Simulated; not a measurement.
## RbBH$_{4}$: what changed settings do

The reference input for the program (plane-wave DFT with PAW):

```yaml
crystal:
  lattice:
    - [0.0, 3.45324022, 3.45324022]
    - [3.45324022, 0.0, 3.45324022]
    - [3.45324022, 3.45324022, 0.0]
  atoms:
    - { symbol: Rb, position: [0.0, 0.0, 0.0] }
    - { symbol: B, position: [0.5, 0.5, 0.5] }
    - { symbol: H, position: [0.6024152, 0.6024152, 0.6024152] }
    - { symbol: H, position: [0.1927544, 0.6024152, 0.6024152] }
    - { symbol: H, position: [0.6024152, 0.6024152, 0.1927544] }
    - { symbol: H, position: [0.6024152, 0.1927544, 0.6024152] }
basis:
  ecutwfc: 420
kpoints:
  mp_grid: { grid: [4, 4, 4] }
hamiltonian:
  xc: pbe
scf:
  occupations: { method: gaussian, width: 0.1 }
output:
  forces: true
  stress: true
  eigenvalues: true
```

Command:

```bash
dft run input.yaml --threads 1 --pin off --max-ram 1331MiB --backend cpu --events-out ev --progress --plain --runs-dir out
```

The run converges in 6 SCF iterations on 8 irreducible k-points: pressure 0.99 GPa, largest force 0.080 eV/Å, gap on the sampled k-points 6.08 eV.

The inputs are trials, many of them unsound on purpose. Their numbers show the effect of the settings and aren't properties of the material. Each trial's input is given as a difference from the reference's; energies are extrapolated to zero smearing where there is one, and pressure is positive in compression. Charged cells sit in a uniform background, and their pressures hang on that convention.

Trial 1 (origin moved):

```diff
 crystal:
   atoms:
-    - { symbol: Rb, position: [0.0, 0.0, 0.0] }
-    - { symbol: B, position: [0.5, 0.5, 0.5] }
-    - { symbol: H, position: [0.6024152, 0.6024152, 0.6024152] }
-    - { symbol: H, position: [0.1927544, 0.6024152, 0.6024152] }
-    - { symbol: H, position: [0.6024152, 0.6024152, 0.1927544] }
-    - { symbol: H, position: [0.6024152, 0.1927544, 0.6024152] }
+    - { symbol: Rb, position: [0.48, 0.99, 0.181] }
+    - { symbol: B, position: [0.98, 1.49, 0.681] }
+    - { symbol: H, position: [1.0824152, 1.5924152, 0.7834152] }
+    - { symbol: H, position: [0.6727544, 1.5924152, 0.7834152] }
+    - { symbol: H, position: [1.0824152, 1.5924152, 0.3737544] }
+    - { symbol: H, position: [1.0824152, 1.1827544, 0.7834152] }
+total_charge: -1
 kpoints:
-  mp_grid: { grid: [4, 4, 4] }
+  mp_grid: { grid: [1, 1, 3] }
+  band_path: { path: [[0, 0, 0], [0.5, 0, 0], [0.5, 0.5, 0.5]], npoints: 4 }
 hamiltonian:
-  xc: pbe
+  xc: blyp
 output:
+  polarization: {}
```

The program refuses the input:

```text
  1. output.polarization with scf.occupations: <smearing|tetrahedron|explicit> — the Berry phase is that of a manifold of filled bands, the same in number at every k-point — a smearing, tetrahedron or explicit fill defines no such manifold; use …
  2. output.polarization with total_charge ≠ 0 — the dipole of a cell with a net charge moves with the choice of origin, so its polarisation is not defined as reported here; request it on a neutral cell
```

Next try, with these keys changed back:

```diff
 output:
-  polarization: {}
```

The run converges in 8 SCF iterations on 2 irreducible k-points: pressure 1.68 GPa (with the neutralising background of the charged cell), largest force 1.058 eV/Å, no gap. It warns that the mesh lowers the symmetry. Forces of BLYP on these PAW sets can be off by 10 %.

Trial 2 (one atom moved):

```diff
 crystal:
   atoms:
-    - { symbol: H, position: [0.1927544, 0.6024152, 0.6024152] }
+    - { symbol: H, position: [0.1637960902, 0.6313735098, 0.6313735098] }
 kpoints:
-  mp_grid: { grid: [4, 4, 4] }
+  mp_grid: { grid: [2, 2, 2] }
 scf:
+  max_iter: 30
+  convergence: { dr2_threshold: "1e-11 eV" }
```

The run converges in 8 SCF iterations on 6 irreducible k-points: energy 31.9 meV per atom above the reference, pressure -0.32 GPa, largest force 1.762 eV/Å, gap on the sampled k-points 5.57 eV.

Trial 3:

```diff
 hamiltonian:
-  xc: pbe
+  xc: rpbe
 scf:
+  mixing: { preconditioner: kerker_dos }
+  max_iter: 63
```

The run converges in 6 SCF iterations on 8 irreducible k-points: pressure 2.34 GPa, largest force 0.057 eV/Å, gap on the sampled k-points 6.32 eV. Forces of RPBE on these PAW sets can be off by 10 %.

Trial 4:

```diff
+total_charge: 1
```

The run converges in 10 SCF iterations on 8 irreducible k-points: pressure 9.56 GPa (with the neutralising background of the charged cell), largest force 0.709 eV/Å, no gap.

Trial 5:

```diff
 basis:
-  ecutwfc: 420
+  ecutwfc: "12 Ha"
+  ecutrho_ratio: 2
 kpoints:
-  mp_grid: { grid: [4, 4, 4] }
+  mp_grid: { kspacing: 1.5 }
 hamiltonian:
+  dispersion: d3bjatm
 scf:
+  max_iter: 100
```

The run converges in 6 SCF iterations on 3 irreducible k-points: pressure 0.41 GPa, largest force 0.080 eV/Å, gap on the sampled k-points 6.05 eV. It warns that the cutoff lies under the recommended one, 420 eV for these potentials.

Trial 6 (one atom moved):

```diff
 crystal:
   atoms:
-    - { symbol: H, position: [0.1927544, 0.6024152, 0.6024152] }
+    - { symbol: H, position: [0.2217127098, 0.5734568902, 0.6313735098] }
 scf:
-  occupations: { method: gaussian, width: 0.1 }
+  occupations: { method: fixed }
```

The run converges in 6 SCF iterations on 24 irreducible k-points: energy 29.4 meV per atom above the reference, pressure 2.84 GPa, largest force 2.732 eV/Å, gap on the sampled k-points 5.81 eV.

Wall time of the runs with 6 atoms in the input, where recorded: PBE+D3(BJ)+ATM single point, 1.5 s; RPBE single point, 2.4 s; PBE single point (4 runs), 2 to 4.6 s each; BLYP single point, 3.3 s. They ran on one thread (processor not recorded). Each time covers all that its run computed. The program was a development build.
